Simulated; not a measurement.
input.yaml

```yaml
crystal:
  lattice:
    - [-1.9707827043, 1.9747139974, 1.6043491087]
    - [1.9747139974, -1.9707827043, 1.6043491087]
    - [1.968038674, 1.968038674, -1.599583721]
  atoms:
    - { symbol: Pa, position: [0.0, 0.0, 0.0] }
hamiltonian:
  xc: pbe
  pseudopotentials:
    kind: paw
    paw:
      Pa: "pseudopotentials/Pa.paw"
basis:
  ecutwfc: 800
  fft_grid_basis: typed
kpoints:
  mp_grid: { grid: [13, 13, 11], shift: [0, 0, 0] }
magnetization:
  spin_polarized: false
scf:
  occupations: { method: fermi_dirac, width: 0.1 }
  lower_state_search: "off"
output:
  stress: true
```

Terminal output

```
band count auto-derived: 16 (N_el = 13.0; filled up to band 7; 11 by the electrons, moments and atoms)
Engine: dft, x86_64-unknown-linux-gnu
Pseudopotentials: kind: paw
Pseudopotential: Pa, paw, valence charge 13, recommended cutoff 420 eV (normal) 
Functional definition: PBE
  parameter kappa = 0.804
  parameter beta = 0.06672455060314922
  exchange = pbe_x(kappa = kappa, mu = beta*pi^2/3)
  correlation = pbe_c(beta = beta)
Crystal: 1 atoms, lattice volume = 24.940 Å³
Basis set: ecut = 800 eV, 1303 PW (Γ)
Bands: 16, of which v1, the nominal top of the filled ones, is band 7 counted from 1 (6 counted from 0)
Symmetry: 4 space group operations
Space group: C2/m (ITA 12), of the structure as read, at distance tolerance 2.9e-5 Å
k-points: 504 of 1859
Non-local potential: Pa, projectors of the file, l = 0: 3, l = 1: 2, l = 2: 2, l = 3: 3
PAW form: soft (Blöchl's): semilocal exchange-correlation on the pseudo side does not see the compensation charge
PAW one-centre angular grid: Pa, 590 points (default); XC on 64 Gauss nodes
Initial density: superposition of atomic densities (neutral atoms: chi_scale 0, normalization atom), corrected by the library's trained network
Initial wavefunctions: pseudopotential atomic-orbital guess
Functional: x = pbe(κ = 0.804, μ = 0.2195149727645171), c = pbe(β = 0.06672455060314922)
SCF iter   1: F=—  HF=-13647.845425 eV  |F-HF|=—  |Δ(HF+E_count)|=         —  Δρ=1.08e-2  dr2=8.29e-3  ethr=1.77e-3  ⟨swp⟩=5.7  Hψ=47472  notcnv=0
SCF iter   2: F=—  HF=-13647.849319 eV  |F-HF|=—  |Δ(HF+E_count)|=   3.89e-3  Δρ=6.29e-3  dr2=2.99e-3  ethr=6.38e-5  ⟨swp⟩=1.0  Hψ=12107  notcnv=0
SCF iter   3: F=—  HF=-13647.851287 eV  |F-HF|=—  |Δ(HF+E_count)|=   1.97e-3  Δρ=4.91e-4  dr2=4.85e-5  ethr=2.30e-5  ⟨swp⟩=2.0  Hψ=10241  notcnv=0
SCF iter   4: F=—  HF=-13647.851282 eV  |F-HF|=—  |Δ(HF+E_count)|=   4.58e-6  Δρ=1.42e-4  dr2=3.77e-6  ethr=3.73e-7  ⟨swp⟩=2.6  Hψ=11256  notcnv=0
SCF iter   5: F=—  HF=-13647.851281 eV  |F-HF|=—  |Δ(HF+E_count)|=   7.20e-7  Δρ=2.89e-5  dr2=1.19e-7  ethr=2.90e-8  ⟨swp⟩=1.5  Hψ=8857  notcnv=0
SCF iter   6: F=-13647.851281 eV  HF=-13647.851281 eV  |F-HF|=2.18e-9  |Δ(HF+E_count)|=   1.40e-8  Δρ=5.12e-6  dr2=4.38e-9  ethr=7.69e-10  ⟨swp⟩=4.1  Hψ=20272  notcnv=0
SCF 1 converged in 6 iterations: F = -13647.851281 eV  dr2 = 4.38e-9
SCF converged after 6 iterations
Free energy (F): -13647.851281 eV
Harris-Foulkes:  -13647.851281 eV  (|F-HF|=2.18e-9)
Internal energy: -13647.770531 eV  (E = F + TS)
E sigma→0 (E₀):  -13647.810906 eV
Entropy (-TS):   -0.080751 eV (-80.751 meV/atom)
Fermi energy:    20.067456 eV
--- Per-component energies (eV) ---
  E_band       = 62.462271
  E_kinetic    = 251.665488
  E_local      = -285.740592  (includes V_loc(G=0)·N_el)
  E_nonlocal   = 190.235931
  E_hartree    = 93.646987
  E_xc         = -236.443123
  E_vxc        = -180.324248  (∫ρ·V_xc dr)
  E_paw        = -12460.366210  (= ΣΔE_a)
  E_vpaw       = -100.668683  (= ΣTr[D̂ρ^β])
  E_aug_tail   = 0.000000  (compensation charges beyond the density's cutoff)
  E_ewald      = -1200.769012
  E_smearing   = -0.080751  (= −TS)
  E_closure    = 0.000000  (closes the sum)
  Σ components = -13647.851281   (vs F -13647.851281, Δ=0.00e0)
--- Stress (GPa, compression-positive) ---
       -0.551785      -0.037918       0.012156
       -0.037918      -0.551785       0.012156
        0.012150       0.012150      -0.571992
  P = ⅓ Tr σ = -0.5585 GPa (-5.585 kbar)
```

Command:

```sh
dft run input.yaml --threads 1 --pin off --max-ram 3584MiB --backend cpu --events-out ev --progress --plain --runs-dir out
```

On 1 thread of Intel(R) Xeon(R) Platinum 8259CL CPU @ 2.50GHz (Skylake/Cascade Lake) (shared host) this took about 32 s of wall time and 32 s of CPU time.
